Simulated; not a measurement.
Calculation log, SrAlSiH (P3m1) (phonons)

Method: PBEsol, all-electron LAPW, scalar-relativistic.

The cell is the relaxed one with its volume scaled by 1.015; the atoms were then relaxed by PAW.

The structure is one entry of a database and needn't be the stable phase.

Command line:

```sh
dft run input.yaml --threads 1 --pin off --max-ram 3072MiB --backend cpu --events-out ev --progress --plain --runs-dir out
```

input.yaml:

```yaml
crystal:
  lattice:
    - [4.2270730351, 0.0, 0.0]
    - [-2.11353651755, 3.66075263205, 0.0]
    - [0.0, 0.0, 4.82397108033]
  atoms:
    - { symbol: Sr, position: [0.0, 0.0, 0.004867633342] }
    - { symbol: Al, position: [0.666666666667, 0.333333333333, 0.464910646959] }
    - { symbol: Si, position: [0.333333333333, 0.666666666667, 0.553928106824] }
    - { symbol: H, position: [0.666666666667, 0.333333333333, 0.099293612875] }
kpoints:
  mp_grid: { grid: [6, 6, 4] }
scf:
  occupations: { method: fixed }
hamiltonian:
  xc: pbesol
  pseudopotentials: { kind: all_electron, lapw: { basis_error: 0.0005 } }
phonons:
  supercell: [1, 1, 1]
```

Output (shortened where marked):

```
Warning: RAYON_NUM_THREADS=1 ignored (pool sized by the plan → 1); use --threads N
LAPW: plane waves up to 9.384 Å⁻¹, error target 5.0e-4 eV per atom; small_component_spin mean_spin; H in spheres of 0.644 Å, 1 of its electrons in bands, Dirac shells []; Al in spheres of 1.067 Å, 11 of its electrons in bands, ...
Engine: dft, aarch64-unknown-linux-gnu
Pseudopotentials: kind: all_electron
Pseudopotential: Sr, LAPW, valence charge 28, lapw/all_electron/scalar/gaussian/Sr, Koelling and Harmon's equation, gaussian nucleus
Pseudopotential: Al, LAPW, valence charge 11, lapw/all_electron/scalar/gaussian/Al, Koelling and Harmon's equation, gaussian nucleus
Pseudopotential: Si, LAPW, valence charge 12, lapw/all_electron/scalar/gaussian/Si, Koelling and Harmon's equation, gaussian nucleus
Pseudopotential: H, LAPW, valence charge 1, lapw/all_electron/scalar/gaussian/H, Koelling and Harmon's equation, gaussian nucleus
Functional definition: PBEsol
  exchange = pbesol_x
  correlation = pbesol_c
davidson cushion auto → on  (no smearing: the cushion is to keep the highest requested band from converging to the state above it; pin scf.eigensolver.cushion to override)
Crystal: 4 atoms, lattice volume = 74.647 Å³
Basis set: ecut = 335.51955930734397 eV, 1035 PW (Γ), exchange–correlation at level 2
Bands: 32, of which v1, the nominal top of the filled ones, is band 26 counted from 1 (25 counted from 0)
Symmetry: 6 space group operations
k-points: 24 of 144 (time reversal used)
Non-local potential: Sr, projectors of the file, none
Non-local potential: Al, projectors of the file, none
Non-local potential: Si, projectors of the file, none
Non-local potential: H, projectors of the file, none
Initial density: superposition of atomic densities (chi_scale 0.1, normalization cell, long waves kept (reshape's long-wave potential 0.00 eV rms))
Initial wavefunctions: plane waves of lowest kinetic energy (no species holds an atomic orbital)
Functional: x = pbesol(κ = 0.804, μ = 0.12345679012345678), c = pbesol(β = 0.046)
iter 1 solved again at ethr=2.63e-3 eV; its pass at ethr=1.00e-1 eV (dr2=1.37e0 eV) is discarded
SCF iter   1: F=—  HF=-100957.643843 eV  |F-HF|=—  |Δ(HF+E_count)|=         —  Δρ=3.77e-2  dr2=1.37e0  ethr=2.63e-3  ⟨swp⟩=2.0  Hψ=5061  notcnv=0
preconditioner: auto → Resta (q_TF=auto, 2.569 Å⁻¹)  ε∞=2.9  [insulator: Δε(μ)=1.075 eV  Ē_g=12.527 eV  n_scr=20 (ndim 8)  ℏωp=17.2 eV  f_vac=0.000  ε∞_Penn≈2.9]
SCF iter   2: F=—  HF=-100957.248309 eV  |F-HF|=—  |Δ(HF+E_count)|=   3.96e-1  Δρ=1.88e-2  dr2=3.40e-1  ethr=2.63e-3  ⟨swp⟩=3.0  Hψ=2250  notcnv=0
iter 3 solved again at ethr=1.39e-5 eV; its pass at ethr=6.53e-4 eV (dr2=7.22e-3 eV) is discarded
SCF iter   3: F=—  HF=-100957.147454 eV  |F-HF|=—  |Δ(HF+E_count)|=   1.01e-1  Δρ=2.91e-3  dr2=7.20e-3  ethr=1.39e-5  ⟨swp⟩=2.4  Hψ=4096  notcnv=0
SCF iter   4: F=—  HF=-100957.148773 eV  |F-HF|=—  |Δ(HF+E_count)|=         —  Δρ=6.64e-4  dr2=4.16e-4  ethr=1.38e-5  ⟨swp⟩=3.0  Hψ=2359  notcnv=0
the basis was enlarged: its passes take 264.6 KiB over the memory plan, 1 of 1 planned eigensolver slots
[... 65 lines left out ...]
SCF iter   5: F=-100957.148273 eV  HF=-100957.148273 eV  |F-HF|=7.28e-11  |Δ(HF+E_count)|=  9.60e-10  Δρ=9.05e-7  dr2=5.66e-10  ethr=1.69e-11  ⟨swp⟩=3.0  Hψ=4750  notcnv=0
SCF 7 converged in 5 iterations: F = -100957.148273 eV  dr2 = 5.66e-10
iter 1 solved again at ethr=4.07e-7 eV; its pass at ethr=1.00e-1 eV (dr2=2.12e-4 eV) is discarded
SCF iter   1: F=—  HF=-100957.148055 eV  |F-HF|=—  |Δ(HF+E_count)|=         —  Δρ=3.80e-4  dr2=1.63e-4  ethr=4.07e-7  ⟨swp⟩=4.5  Hψ=12404  notcnv=0
preconditioner: auto → Resta (q_TF=auto, 2.569 Å⁻¹)  ε∞=2.9  [insulator: Δε(μ)=0.483 eV  Ē_g=12.514 eV  n_scr=20 (ndim 8)  ℏωp=17.2 eV  f_vac=0.000  ε∞_Penn≈2.9]
SCF iter   2: F=—  HF=-100957.148014 eV  |F-HF|=—  |Δ(HF+E_count)|=   4.11e-5  Δρ=1.87e-4  dr2=3.34e-5  ethr=3.13e-7  ⟨swp⟩=3.0  Hψ=4527  notcnv=0
iter 3 solved again at ethr=8.83e-10 eV; its pass at ethr=6.42e-8 eV (dr2=4.59e-7 eV) is discarded
SCF iter   3: F=—  HF=-100957.148006 eV  |F-HF|=—  |Δ(HF+E_count)|=   8.44e-6  Δρ=2.73e-5  dr2=4.60e-7  ethr=8.83e-10  ⟨swp⟩=2.1  Hψ=8169  notcnv=0
SCF iter   4: F=—  HF=-100957.148006 eV  |F-HF|=—  |Δ(HF+E_count)|=   2.83e-8  Δρ=4.50e-6  dr2=1.61e-8  ethr=8.83e-10  ⟨swp⟩=3.0  Hψ=4497  notcnv=0
SCF iter   5: F=—  HF=-100957.148006 eV  |F-HF|=—  |Δ(HF+E_count)|=   1.88e-9  Δρ=1.14e-6  dr2=1.07e-9  ethr=3.09e-11  ⟨swp⟩=3.0  Hψ=4628  notcnv=0
SCF iter   6: F=-100957.148006 eV  HF=-100957.148006 eV  |F-HF|=2.91e-11  |Δ(HF+E_count)|=  4.07e-10  Δρ=2.23e-7  dr2=4.76e-11  ethr=6.51e-12 (applied; sched 2.06e-12)  ⟨swp⟩=2.0  Hψ=4324  notcnv=0
SCF 8 converged in 6 iterations: F = -100957.148006 eV  dr2 = 4.76e-11
iter 1 solved again at ethr=3.82e-7 eV; its pass at ethr=1.00e-1 eV (dr2=1.99e-4 eV) is discarded
SCF iter   1: F=—  HF=-100957.148086 eV  |F-HF|=—  |Δ(HF+E_count)|=         —  Δρ=3.82e-4  dr2=1.66e-4  ethr=3.82e-7  ⟨swp⟩=4.4  Hψ=12432  notcnv=0
preconditioner: auto → Resta (q_TF=auto, 2.569 Å⁻¹)  ε∞=2.9  [insulator: Δε(μ)=0.511 eV  Ē_g=12.516 eV  n_scr=20 (ndim 8)  ℏωp=17.2 eV  f_vac=0.000  ε∞_Penn≈2.9]
SCF iter   2: F=—  HF=-100957.148044 eV  |F-HF|=—  |Δ(HF+E_count)|=   4.21e-5  Δρ=1.88e-4  dr2=3.38e-5  ethr=3.19e-7  ⟨swp⟩=3.0  Hψ=4526  notcnv=0
iter 3 solved again at ethr=9.07e-10 eV; its pass at ethr=6.51e-8 eV (dr2=4.72e-7 eV) is discarded
SCF iter   3: F=—  HF=-100957.148036 eV  |F-HF|=—  |Δ(HF+E_count)|=   8.58e-6  Δρ=2.76e-5  dr2=4.73e-7  ethr=9.07e-10  ⟨swp⟩=2.1  Hψ=8170  notcnv=0
SCF iter   4: F=—  HF=-100957.148036 eV  |F-HF|=—  |Δ(HF+E_count)|=   3.02e-8  Δρ=4.99e-6  dr2=1.92e-8  ethr=9.07e-10  ⟨swp⟩=3.0  Hψ=4510  notcnv=0
SCF iter   5: F=—  HF=-100957.148036 eV  |F-HF|=—  |Δ(HF+E_count)|=   1.23e-8  Δρ=1.43e-6  dr2=1.58e-9  ethr=3.69e-11  ⟨swp⟩=3.0  Hψ=4602  notcnv=0
SCF iter   6: F=-100957.148036 eV  HF=-100957.148036 eV  |F-HF|=1.60e-10  |Δ(HF+E_count)|=   1.30e-9  Δρ=3.91e-7  dr2=1.42e-10  ethr=6.72e-12 (applied; sched 3.04e-12)  ⟨swp⟩=2.4  Hψ=4347  notcnv=0
SCF 9 converged in 6 iterations: F = -100957.148036 eV  dr2 = 1.42e-10
SCF converged after 9 iterations
Free energy (F): -100957.148459 eV
Harris-Foulkes:  -100957.148459 eV  (|F-HF|=5.09e-10)
Internal energy: -100957.148459 eV  (E = F + TS)
E sigma→0 (E₀):  -100957.148459 eV
Fermi energy:    8.462186 eV
--- Per-component energies (eV) ---
  E_band       = -4536.054209
  E_kinetic    = 103544.982291
  E_xc         = -3867.549217
  E_electrostatic = -200634.581533  (all electrons and nuclei)
  E_smearing   = -0.000000  (= −TS)
  E_closure    = 0.000000  (closes the sum)
  Σ components = -100957.148459   (vs F -100957.148459, Δ=0.00e0)
  Basis errors (estimates in eV, not in F): energy 2.3e-4 per atom: plane waves 2.1e-4 (1.2e-4 summed), levels above the bands 0.0e0, relativity 3.2e-8, radial functions 2.1e-5, core shells 3.3e-12; eigenvalues (radial functions ...
--- Forces (eV/Å), atoms counted from 1 ---
  atom   1  Sr     0.00000000     0.00000000    -0.00085296
  atom   2  Al    -0.00000000     0.00000000    -0.00281848
  atom   3  Si     0.00000000    -0.00000000     0.00017904
  atom   4  H     -0.00000000    -0.00000000     0.00348985
  max |Σ_I F_I| component: 2.55e-6 eV/Å
--- Phonons: 8 displaced members + reference (amplitude 0.01 Å, Σ member SCF iterations 45) ---
  symmetry images taken by strict's conditions (phonons.symmetry_images: auto; settled by no image being taken that strict refuses)
  ASR residual: 4.845e-4 → 0.000e0 eV/Å²; symmetrization residual: 4.665e-4 eV/Å²
  largest component of a force at the reference: 3.5e-3 eV/Å
  ASR residual per site (eV/Å²): 1.11e-4 1.38e-4 2.95e-4 4.85e-4
  Γ frequencies (cm⁻¹): 0.00 0.00 0.00 154.84 154.84 162.47 227.99 413.17 413.17 820.22 820.22 1180.58
  density of states and harmonic sums: on the 17×17×13 q-mesh, interpolated from the force constants of a 1×1×1 supercell (no non-analytic term)
  largest difference from the sums on the solved wave vectors: F 4.85e-1 eV, S 7.43e-4 and C_V 2.58e-4 eV/K
```

The calculation finished and met its thresholds.

**Zone-centre phonons**

Harmonic phonons of a crystal by Kohn-Sham DFT at the given cell, standard atomic masses, acoustic sum rule imposed; negative wavenumbers are unstable modes; optical zone-centre levels upwards with Mulliken labels, activity, and the element with most of the kinetic energy.

```
Point group : 3m
```

```
number  phonon wavenumber (cm⁻¹)  label  infrared  raman  lead element
     1                     154.8      E       yes    yes            Sr
     2                     162.5     A1       yes    yes            Si
     3                       228     A1       yes    yes            Al
     4                     413.2      E       yes    yes            Al
     5                     820.2      E       yes    yes             H
     6                      1181     A1       yes    yes             H
```

Keep in mind: cell scaled away from its relaxed volume; zone-boundary modes aren't tested; no LO-TO term at the zone centre.

Time and hardware: 7.1 min on 1 thread of Arm Neoverse V1 (shared host), peak memory 0.48 GiB.
